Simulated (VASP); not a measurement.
Wanted: the native input for a VASP 6.6.1 run.

```
Task                   : relaxation of cell and atoms
Functional             : PBE
Potentials or basis    : VASP PAW PBE potentials, release 64 (Sc_sv, F)
Cutoff                 : 520 eV
k mesh                 : 7 × 7 × 7
Occupations            : gaussian, width 0.1 eV
Spin                   : no spin polarisation
Further INCAR settings : ALGO = Normal; EDIFF = 1e-07; IBRION = 2; POTIM = 0.3; EDIFFG = -0.005; NSW = 60; ISIF = 3
```

The structure of ScF3 lies in POSCAR:

```
ScF3                                    
1.0
    4.0678684597     -0.0000000000     -0.0000000000
   -0.0000000000      4.0678684597     -0.0000000000
    0.0000000000      0.0000000000      4.0678684597
  Sc              F             
     1     3
Direct
     0.0000000000000000    0.0000000000000000    0.0000000000000000
     0.5000000000000000    0.0000000000000000    0.0000000000000000
     0.0000000000000000    0.5000000000000000    0.0000000000000000
     0.0000000000000000    0.0000000000000000    0.5000000000000000
```

One way to write it, as run:

INCAR

```
SYSTEM = ScF3
PREC = Accurate ; ENCUT = 520
EDIFF = 1E-7 ; ISMEAR = 0
SIGMA = 0.1 ; LREAL = .False.
LASPH = .True. ; NELM = 120
ALGO = Normal ; ISIF = 3
LWAVE = .False. ; LCHARG = .False.
GGA = PE ; IBRION = 2
NSW = 60 ; EDIFFG = -0.005
POTIM = 0.3
```

KPOINTS

```
Automatic mesh
0
Gamma
  7 7 7
  0 0 0
```

Potentials or basis: VASP PAW PBE potentials, release 64 (Sc_sv, F).

Command:

```console
$ cat potpaw_PBE.64/Sc_sv/POTCAR potpaw_PBE.64/F/POTCAR > POTCAR
$ mpirun -np 1 vasp_std > vasp.out
```

It gave:

```
Relaxed volume                         : 16.85 Å³/atom
Relaxed cell                           : a = 4.069 Å, b = 4.069 Å, c = 4.069 Å, α = 90.00°, β = 90.00°, γ = 90.00°
Space group after relaxing (to 0.05 Å) : Pm-3m (No. 221)
Energy gained by relaxing              : 0.0 meV/atom
Ionic steps                            : 2
Pressure after relaxing                : 0.0 GPa
Band gap on the k mesh                 : 6.12 eV, indirect (least direct gap 6.61 eV)
```

Caveat: an odd mesh through Γ misses points on the zone boundary, where band edges often lie.

It took 18 s on 1 thread of Intel(R) Xeon(R) 6975P-C (Granite Rapids) (shared host), peak memory 0.18 GiB.
